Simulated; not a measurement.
# Ga2O3: lattice vibrations and screening

Aim: for Ga2O3, relax the cell, tighten the relaxation for response calculations and get the zone-centre modes.

Method: DFT PBE, scalar-relativistic, plane waves, PAW.

## (1) Starting point

Symmetry: R-3c, No. 167, trigonal system. The conventional cell has a = 4.982 Å, b = 4.982 Å, c = 13.433 Å, α = 90.00°, β = 90.00°, γ = 120.00°. Ga (site symmetry 3) has 6 O at 1.92 to 2.08 Å as nearest neighbours. Around O (site symmetry 2) lie 4 Ga at 1.92 to 2.08 Å.

Coordinates:

```
CELL_PARAMETERS angstrom
2.49125 1.43832 4.47767
-2.49125 1.43832 4.47767
0.00000 -2.87665 4.47767
ATOMIC_POSITIONS crystal
Ga 0.35540 0.35540 0.35540
Ga 0.14460 0.14460 0.14460
Ga 0.64460 0.64460 0.64460
Ga 0.85540 0.85540 0.85540
O 0.55490 0.94510 0.25000
O 0.25000 0.55490 0.94510
O 0.94510 0.25000 0.55490
O 0.44510 0.05490 0.75000
O 0.75000 0.44510 0.05490
O 0.05490 0.75000 0.44510
```

The structure comes from the Crystallography Open Database.

(A quick probe on a coarse mesh, which set the mesh and smearing, is not shown.)

## (3) Coarse relaxation

Input file input.yaml:

```yaml
crystal:
  lattice:
    - [2.49125, 1.4383238581, 4.4776666667]
    - [-2.49125, 1.4383238581, 4.4776666667]
    - [0.0, -2.8766477162, 4.4776666667]
  atoms:
    - { symbol: Ga, position: [0.3554, 0.3554, 0.3554] }
    - { symbol: Ga, position: [0.1446, 0.1446, 0.1446] }
    - { symbol: Ga, position: [0.6446, 0.6446, 0.6446] }
    - { symbol: Ga, position: [0.8554, 0.8554, 0.8554] }
    - { symbol: O, position: [0.5549, 0.9451, 0.25] }
    - { symbol: O, position: [0.25, 0.5549, 0.9451] }
    - { symbol: O, position: [0.9451, 0.25, 0.5549] }
    - { symbol: O, position: [0.4451, 0.0549, 0.75] }
    - { symbol: O, position: [0.75, 0.4451, 0.0549] }
    - { symbol: O, position: [0.0549, 0.75, 0.4451] }
basis:
  ecutwfc: 420
kpoints:
  mp_grid: { grid: [6, 6, 6] }
hamiltonian:
  xc: pbe
scf:
  occupations: { method: gaussian, width: 0.1 }
output:
  forces: true
  stress: true
  eigenvalues: true
relax:
  adjacent_minimum: "off"
  f_tol: 0.05
  max_steps: 80
  cell: { stress_tol: 0.5 }
```

Command:

```sh
> dft run input.yaml --threads 1 --pin off --max-ram 2560MiB --backend cpu --events-out ev --progress --plain --runs-dir out
```

Further runs follow: relaxing cell and atoms; tight relaxation for the response runs; zone-centre modes.

What does the calculation give? Wanted: relaxed cell; volume; formation energy; optical modes at Γ; ε∞, principal values; ε0 with the ions free; mean Born charges; LO modes for q along z.

As calculated:

| quantity | value |
| --- | --- |
| relaxed cell (conventional) | a = 5.057 Å, b = 5.057 Å, c = 13.621 Å, α = 90.00°, β = 90.00°, γ = 120.00° |
| space group (0.01 Å) | R-3c (No. 167) |
| volume | 10.06 Å³/atom |
| formation energy (elements from runs with the same settings, not shown) | -1.79 eV/atom |
| optical modes at Γ (without the LO field) | 143 to 648 cm⁻¹ |
| ε∞, principal values | 4.44, 4.57, 4.57 |
| ε0 with the ions free | 14.0, 14.0, 21.1 |
| mean Born charges | Ga +3.33, O -2.22 e |
| LO modes for q along z | 420, 643 cm⁻¹ |

**Reading.** Relaxation raised the volume by 4.5 %. PBE usually gives cells somewhat too large. Measured lattice constant a of Ga2O3: 4.982 Å (a printed reference work, monograph). This calculation gives 5.057 Å (+1.5 %). Measured lattice constant c of Ga2O3: 13.433 Å (a printed reference work, monograph). This calculation gives 13.621 Å (+1.4 %). That is the cell relaxed with PBE, without thermal expansion or zero-point motion. No zone-centre mode is imaginary. That tests stability at Γ alone. The ions give 72 % of the static dielectric constant, most of it from the mode at 249 cm⁻¹. By the run's own warning the mesh is too coarse for the force constants and what follows from them.

**Sources of the measured values.**

In corundum-type α-Ga₂O₃ each Ga atom is bonded to six O atoms, in octahedra that share faces along the threefold c axis, so the optical response is uniaxial and differs for fields along and across c.

The difference is small below the gap. Room-temperature ellipsometry on a relaxed 51.8 nm film on m-plane sapphire, extrapolated to zero photon energy, gives ε∞ = 3.86 across c and 3.76 along it [2]. These are electronic constants, without the lattice contribution. The same film is uniaxial negative, with a birefringence of about 0.02 [2]. Relaxed films about 30 nm thick on c-plane sapphire have refractive indices of 1.95 to 2 at 632.8 nm, from a Cauchy model [5].

At the absorption edge both polarisations begin to absorb at about the same photon energy, although the fitted band-to-band transitions differ. A critical-point model of the 51.8 nm film puts the lowest direct transition at 5.46 ± 0.06 eV across c and 5.62 ± 0.02 eV along c, with a second transition across c at 6.041 ± 0.005 eV [2]. Earlier ellipsometry on an r-plane film, quoted in the same paper, has the opposite order, 5.62 eV across and 5.58 eV along c [2]. The treatment of excitons may explain the change of order: the earlier analysis found an exciton binding energy of 38 meV for both directions [2], whereas the newer one finds 7 meV across c and 178 meV along c, the latter at a saddle point [2]. The 7 meV is well below the uncertainty of the transition energy itself.

Tauc plots give a direct gap of about 5.4 eV for a relaxed film on m-plane sapphire [3]. For a 163 nm film on c-plane sapphire they give an excitonic edge at 5.3 eV and a band-to-band edge at 5.6 eV [1]. Photoresponse peaks of a detector made on the latter film imply an exciton binding energy of 114 meV [1], but its two Tauc edges lie 0.3 eV apart, so this binding energy is only indicative.

All these gaps are direct; calculations make the fundamental gap slightly indirect. Zero-point and thermal vibrations lower the measured transitions relative to a static lattice, and excitons lower the absorption onset further.

The conduction band is nearly isotropic: infrared ellipsometry on m-plane films, quoted from earlier work, gives electron masses of 0.297 ± 0.010 mₑ across c and 0.316 ± 0.007 mₑ along c [2].

Raman lines of the 163 nm film lie at 216 cm⁻¹ (A1g, opposed Ga motion along c) and 430 cm⁻¹ (Eg, O motion across c) [1]; both are weak, and the second may overlap a line of the sapphire substrate.

The dense corundum packing is favoured by pressure. Mn⁴⁺-doped β-Ga₂O₃ powder converts to the α form at 19 GPa or above [4]. This is a threshold on compression; the equilibrium pressure of this sluggish transformation is lower.

Sources

[1] "Optical properties of mist CVD grown $\alpha$-Ga$_2$O$_3$" (2019, arXiv:1907.13072)
[2] "Anisotropic dielectric functions, band-to-band transitions, and critical points in {\alpha}-Ga2O3" (2021, arXiv:2101.06595)
[3] "Crystal orientation dictated epitaxy of ultrawide bandgap 5.4-8.6 eV $\alpha$-(AlGa)$_2$O$_3$ on m-plane sapphire" (2020, arXiv:2007.03415)
[4] "Chemical Tuning, Pressure, and Temperature Behavior of Mn4+ Photoluminescence in Ga2O3–Al2O3 Alloys" (2022, doi:10.1021/acs.inorgchem.2c02807)
[5] "Low temperature growth and optical properties of {\alpha}-Ga2O3 deposited on sapphire by plasma enhanced atomic layer deposition" (2019, arXiv:1908.06914)

From a printed reference work, monograph, for a bulk crystal of Ga2O3: lattice constant a 4.982 Å; lattice constant c 13.433 Å.

Wall time of the runs: PBE single point (10 atoms), 8.1 s; PBE cell relaxation (3 runs, 10 atoms), 11 to 49 s each; PBE phonon run, 2.7 min. They ran on one thread of Arm Neoverse V2. This isn't a like-for-like benchmark. The hosts were shared, so the times are rough. The program was a development build.
